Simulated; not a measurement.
Crystal: PbO (Litharge).

```
Pb O
1.0
     3.99000    0.00000    0.00000
     0.00000    3.99000    0.00000
     0.00000    0.00000    5.01000
Pb O
2 2
Direct
  0.50000 0.00000 0.76000
  0.00000 0.50000 0.24000
  0.50000 0.50000 0.00000
  0.00000 0.00000 0.00000
```

Base run:

```yaml
Program: an electronic-structure code
Functional: PBEsol
Potentials_or_basis: all-electron LAPW, scalar-relativistic
Cutoff: 294 eV
Density_cutoff: 1175 eV
Basis_error_allowed: 0.002 eV/atom
k_mesh: 7 × 7 × 6
Occupations: fermi-dirac, width 0.05 eV
Spin: no spin polarisation
```

Its results: band gap on the k mesh 1.36 eV, indirect (least direct gap 2.30 eV); pressure -0.9 GPa; largest force 0.326 eV/Å.

Task: After a change of settings the same cell gave: band gap on the k mesh 1.38 eV, indirect (least direct gap 2.29 eV); pressure -3.6 GPa; largest force 0.599 eV/Å. Which change was it?
A. basis error allowed from 0.002 eV/atom to 0.001 eV/atom
B. potentials or basis from all-electron LAPW, scalar-relativistic to all-electron PAW datasets made for the crystal
C. functional from PBEsol to LDA
D. functional from PBEsol to PBE

Result: C.

LDA binds more tightly than PBEsol, so the same cell stands under less pressure.

Caveats: spin-orbit coupling is left out, which as a rule narrows the gap of such compounds by several tenths of an eV; the mesh misses the band edges, which the band path finds closer together.

Not every run made on this cell is shown here.

Cost: 11 timed runs behind this (inputs of 4 atoms) took 13 s to 2.4 min of wall time each (median 37 s), on 2 threads of various AMD EPYC and Arm Neoverse processors. Of these: LDA band structure, 15 s; PBEsol single point (2 runs), 13 to 38 s each; PBE single point, 30 s; PBE band structure, 37 s; PBEsol band structure (5 runs), 18 to 53 s each. This isn't a like-for-like benchmark. The hosts were shared, and the program was a development build.
